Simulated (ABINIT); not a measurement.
Write the native input for ABINIT 10.8.3 (patched build) that does the following.

| Quantity | Value |
| --- | --- |
| Task | relaxation of cell and atoms |
| Functional | PBEsol |
| Potentials or basis | JTH PAW PBE v2.0 |
| Cutoff | 435 eV |
| k mesh | 7 × 7 × 7 |
| Occupations | fermi-dirac, width 0.05 eV |
| Spin | no spin polarisation |
| Cell freedom (optcell) | 2 |
| Cutoff smearing ecutsm (Ha) | 0.5 |
| Optimiser (ionmov) | 2 |
| Force stop (Ha/bohr) | 0.0005 |
| Fine-grid cutoff | 870.764 eV |

Crystal: TePt.

```
CELL_PARAMETERS angstrom
1.98157 1.14406 6.66103
-1.98157 1.14406 6.66103
0.00000 -2.28812 6.66103
ATOMIC_POSITIONS crystal
Pt 0.12967 0.12967 0.12967
Pt 0.87033 0.87033 0.87033
Te 0.40200 0.40200 0.40200
Te 0.59800 0.59800 0.59800
```

The input as run:

run.abi

```
# Pseudopotentials
pp_dirpath "./"
pseudos "Pt.GGA_PBE-JTH.xml, Te.GGA_PBE-JTH.xml"

# Structure
acell 13.3094739665 13.3094739665 13.3094739665
rprim
     0.2813497578     0.1624373584     0.9457570610
    -0.2813497578     0.1624373584     0.9457570610
     0.0000000000    -0.3248747168     0.9457570610
ntypat 2
znucl 78 52
natom 4
typat 1 1 2 2
xred
     0.1296666667     0.1296666667     0.1296666667
     0.8703333333     0.8703333333     0.8703333333
     0.4020000000     0.4020000000     0.4020000000
     0.5980000000     0.5980000000     0.5980000000
chkprim 0
chksymtnons 0
tolsym 1.0e-6

# Plane-wave basis
ecut 16.0
pawecutdg 32.0
pawxcdev 0
pawovlp -1

# k points
kptopt 1
ngkpt 7 7 7
nshiftk 1
shiftk 0.0 0.0 0.0

# Exchange and correlation
ixc -116133

# Bands and occupations
nband 20
occopt 3
tsmear 0.05 eV

# SCF cycle
nstep 100
tolvrs 1.0e-9

# Output
iomode 3
prtwf 0
prtden 0
prteig 0
prtebands 0

# Relaxation
ionmov 2
ntime 60
tolmxf 0.0005
optcell 2
dilatmx 1.08
ecutsm 0.5
```

Potentials or basis: JTH PAW PBE v2.0.

Launch:

```sh
$ abinit run.abi > log 2>&1
```

Results of the run:

```yaml
Relaxed_volume: 22.66 Å³/atom
Relaxed_cell: a = 7.004 Å, b = 7.004 Å, c = 7.004 Å, α = 32.99°, β = 32.99°, γ = 32.99°
Space_group_after_relaxing_to_0.05_Å: R-3m (No. 166)
Energy_gained_by_relaxing: 4.6 meV/atom
Ionic_steps: 11
Pressure_after_relaxing: 0.1 GPa
Largest_force_after_relaxing: 0.006 eV/Å
Band_gap_on_the_k_mesh: none (metal or under the smearing width)
Valence_electrons_inside_the_program's_atomic_spheres: Pt 8.68; Te 3.08
```

Caveat: the PAW data sets were made with another functional, which shifts forces and pressure a little.

It took 46 min on 1 thread of Arm Neoverse V1, on a shared host, peak memory 0.33 GiB.
